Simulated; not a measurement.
NbN, DFT, PBEsol, all-electron PAW with datasets made for the crystal, scalar-relativistic, run on 1 thread of Arm Neoverse V1 on a shared host.

The geometry is COD entry 1539168, unchecked; take it as a test cell. The listed cell was then made from it by scaling, straining or moving an atom.

Command: `dft run input.yaml --threads 1 --pin off --max-ram 6144MiB --backend cpu --events-out ev --progress --plain --runs-dir out`

```yaml
crystal:
  lattice:
    - [2.9670011375, 0.0, 0.0]
    - [-1.4835005688, 2.5694983581, 0.0]
    - [0.0, 0.0, 5.48262]
  atoms:
    - { symbol: Nb, position: [0.3333333333, 0.6666666667, 0.25] }
    - { symbol: Nb, position: [0.6666666667, 0.3333333333, 0.75] }
    - { symbol: "N", position: [0.0, 0.0, 0.0] }
    - { symbol: "N", position: [0.0, 0.0, 0.5] }
kpoints:
  mp_grid: { grid: [14, 14, 7] }
scf:
  occupations: { method: fermi_dirac, width: 0.05 }
hamiltonian:
  xc: pbesol
  pseudopotentials: { kind: all_electron, datasets: crystal }
output:
  forces: true
  stress: true
  eigenvalues: true
  efg: { contact_densities: true }
```

Q: How large is the problem that the program sets up?

A: 96 irreducible k-points, 659 plane waves at Γ, 29 bands.

Q: About how long does it take, and how much memory does it use?

A: 38 s of wall time for 9 SCF iterations, with a peak of 0.77 GiB. Times on shared machines scatter by tens of per cent.

Q: And the same cell and mesh by frozen-core PAW, asked for forces, stress, eigenvalues, efg, on the same hardware?

A: 7.6 s, peak memory 0.38 GiB.
